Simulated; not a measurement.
MnRh: what a set of calculations says

Plane-wave DFT with scalar-relativistic PAW potentials. The crystal relaxes under PBE to Pm-3m with a = 3.033 Å, 13.95 Å³/atom. Collinear spin; the largest site moment is 3.46 μB.

```yaml
crystal:
  lattice:
    - [3.03262, 0.00000, 0.00000]
    - [0.00000, 3.03262, 0.00000]
    - [0.00000, 0.00000, 3.03262]
  atoms:
    - { symbol: Mn, position: [0.00000, 0.00000, 0.00000] }
    - { symbol: Rh, position: [0.50000, 0.50000, 0.50000] }
```

Each line comes from a run of its own, at the level named and at that level's relaxed cell.

- Compression. PBE: B0 = 182 GPa, B' = 4.8.
- Elasticity. PBEsol: B = 206, G = 95, E = 248 GPa, ν = 0.30 (Hill).
- Under pressure. r2SCAN: at 40 GPa the volume is 86.4 % of its rest value, relaxed within the start's symmetry (group found there: Pm-3m).

All values are for 0 K without zero-point motion.

Only parallel moments were tried here.

Cost: 16 of the runs behind this (inputs of 2 atoms) took 9.5 s to 3 min of wall time each (median 68 s), on one thread of Arm Neoverse V1 or Arm Neoverse V2 (where recorded). Some hosts were shared, so the times are rough. The program was a development build.
